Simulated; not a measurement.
**Contact densities behind ¹¹⁹Sn isomer shifts**

Computed with an electronic-structure code, PBE, all electrons solved with PAW datasets made for each crystal (scalar-relativistic, Gaussian nuclei). The density averaged over the nucleus is about 1,240,000 e/Å³, so differences from SrGaSnH (P3m1) are given.

Unmarked cells are as deposited in a crystallographic database. A cell need not be the stable phase of its formula. Rows are drawn from cells with small computed forces and pressure, and only sets whose values lie well apart are shown.

| crystal | Å³/atom | spin | Δρ(0) (e/Å³) | Bader charge on Sn |
| --- | --- | --- | --- | --- |
| SrGaSnH (P3m1) | 22.6 | no | 0 | -0.74 |
| Sr₃SnO (Pm-3m) | 26.8 | no | -9 | -2.29 |
| BaSn₂ (P-3m1) | 34.6 | no | 23 | -0.57 |
| Ni₃Sn (Pm-3m) | 13.0 | no | -34 | 0.54 |

Bader charges come from the same cells on the default frozen-core PAW files.

Problem. The isomer shift is α Δρ(0). For ¹¹⁹Sn the nucleus is larger in its excited state. Order the crystals from the most positive shift to the most negative.

Solution. α is positive, so the highest density comes first: BaSn₂ (P-3m1), SrGaSnH (P3m1), Sr₃SnO (Pm-3m), Ni₃Sn (Pm-3m).

Time and hardware: 8 timed runs behind this (inputs of 3 to 5 atoms) took 23 s to 2.9 min of wall time each (median 39 s), on 1 to 2 threads (processor not recorded). The program was a development build.
